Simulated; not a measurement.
**Where the states of SbPt lie**

```cif
data_structure
_symmetry_space_group_name_H-M 'P 1'
_symmetry_Int_Tables_number 1
_cell_length_a 4.1300
_cell_length_b 4.1300
_cell_length_c 5.4720
_cell_angle_alpha 90.000
_cell_angle_beta 90.000
_cell_angle_gamma 120.000
_cell_volume 80.83
loop_
_atom_site_label
_atom_site_type_symbol
_atom_site_fract_x
_atom_site_fract_y
_atom_site_fract_z
_atom_site_occupancy
Sb1 Sb 0.33333 0.66667 0.25000 1
Sb2 Sb 0.66667 0.33333 0.75000 1
Pt1 Pt 0.00000 0.00000 0.00000 1
Pt2 Pt 0.00000 0.00000 0.50000 1
```

The runs use the primitive cell with vectors (4.130, 0.000, 0.000), (-2.065, 3.577, 0.000), (0.000, 0.000, 5.472) Å, to which the k mesh refers.

Conventional cell: a = 4.130 Å, b = 4.130 Å, c = 5.472 Å, α = 90.00°, β = 90.00°, γ = 120.00°. Sb (atom 1) has 6 Pt at 2.75 Å as nearest neighbours. Pt (atom 3) is surrounded by 2 Pt at 2.74 Å and 6 Sb at 2.75 Å.

The cell comes from COD entry 1010041, which wasn't checked; take it as a given geometry.

Spin–orbit coupling is left out, though it moves levels of the heavy atoms by tenths of an eV or more.

All numbers below come from DFT, PBE, all-electron LAPW, scalar-relativistic.

Settings: a Γ-centred 11×11×8 k mesh, Fermi–Dirac smearing of 0.08 eV, basis error target 0.5 meV/atom, no spin polarisation.

States per eV and cell, averaged over 0.6 eV, from -13.0 to 6.6 eV, with energies (bin centres) from the Fermi level; empty bins are left out. The partial columns, the largest 5 alone, are projections on Löwdin-orthogonalised atomic shells (those that the program's projection atoms carry: the occupied ones and, for some elements, an empty d or f shell; other empty shells have no column), summed over atoms of an element. Weights on diffuse s and p shells depend on that basis and aren't pure angular character.

```tsv
E (eV)	total	Pt 5d	Sb 5p	Sb 5s	Pt 6s	Pt 5p
-12.8	0.17	0.00	0.01	0.09	0.07	0.00
-12.2	0.48	0.00	0.04	0.26	0.17	0.00
-11.6	0.76	0.02	0.08	0.45	0.20	0.00
-11.0	1.29	0.10	0.12	0.84	0.22	0.00
-10.4	3.07	0.47	0.13	2.27	0.17	0.01
-9.8	0.80	0.16	0.02	0.59	0.03	0.00
-9.2	0.09	0.01	0.00	0.07	0.00	0.00
-8.0	0.04	0.01	0.01	0.00	0.01	0.00
-7.4	0.83	0.25	0.30	0.05	0.20	0.00
-6.8	1.39	0.42	0.62	0.08	0.24	0.00
-6.2	4.20	2.12	1.65	0.09	0.30	0.01
-5.6	3.87	2.60	1.06	0.04	0.14	0.01
-5.0	3.87	2.73	0.93	0.05	0.12	0.01
-4.4	5.43	3.93	1.22	0.09	0.12	0.01
-3.8	5.74	4.69	0.75	0.07	0.14	0.01
-3.2	6.05	5.10	0.62	0.08	0.16	0.01
-2.6	4.26	3.49	0.51	0.11	0.08	0.00
-2.0	2.41	1.71	0.47	0.12	0.07	0.00
-1.4	1.95	0.97	0.73	0.12	0.07	0.00
-0.8	1.92	0.80	0.77	0.19	0.09	0.00
-0.2	1.64	0.62	0.74	0.16	0.04	0.00
0.4	2.11	0.75	0.97	0.23	0.07	0.00
1.0	1.29	0.32	0.71	0.11	0.07	0.00
1.6	1.85	0.41	1.05	0.12	0.13	0.00
2.2	1.93	0.37	1.11	0.07	0.18	0.00
2.8	1.59	0.25	0.94	0.04	0.18	0.00
3.4	1.41	0.22	0.78	0.02	0.22	0.00
4.0	1.79	0.15	0.64	0.02	0.47	0.00
4.6	3.18	0.18	1.07	0.08	0.90	0.00
5.2	1.31	0.05	0.41	0.02	0.41	0.00
5.8	1.32	0.03	0.20	0.02	0.21	0.00
6.4	1.74	0.04	0.14	0.02	0.10	0.00
```

Problem. Where is the centre of the filled Pt 5d states between -14 eV and the top of the filled states?

Solution. -4.01 eV from the Fermi level.

Time and hardware: the run behind this (4 atoms in its input) needed 2.8 min on one thread (processor not recorded). Command: `dft run input.yaml --threads 1 --pin off --max-ram 3072MiB --backend cpu --events-out ev --progress --plain --runs-dir out`. The program was a development build.
